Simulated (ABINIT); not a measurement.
## Cu3Pd: single point with LDA

The system is Cu3Pd.

```
CELL_PARAMETERS angstrom
3.69000 0.00000 0.00000
0.00000 3.69000 0.00000
0.00000 0.00000 3.69000
ATOMIC_POSITIONS crystal
Pd 0.00000 0.00000 0.00000
Cu 0.50000 0.50000 0.00000
Cu 0.50000 0.00000 0.50000
Cu 0.00000 0.50000 0.50000
```

```json
{
  "Program": "ABINIT 10.8.3 (patched build)",
  "Task": "single point",
  "Functional": "LDA",
  "Potentials or basis": "JTH PAW LDA v2.0",
  "Cutoff": "599 eV",
  "k mesh": "5 × 5 × 5",
  "Occupations": "fermi-dirac, width 0.05 eV",
  "Spin": "no spin polarisation",
  "Fine-grid cutoff": "1197.3 eV"
}
```

The band gap on the k mesh is none (metal or under the smearing width) and the valence electrons inside the program's atomic spheres are Pd 17.03; Cu 17.37.

Levels at points of the mesh, in eV from the Fermi level:
| k point | band 35 | band 36 | band 37 | band 38 | band 39 | band 40 |
| --- | --- | --- | --- | --- | --- | --- |
| (0.00, 0.00, 0.00) | -0.55 | -0.55 | -0.55 | 1.88 | 1.88 | 1.88 |

It took 41 s on 4 MPI ranks on Arm Neoverse N1, on a shared host, peak memory 0.36 GiB a rank.
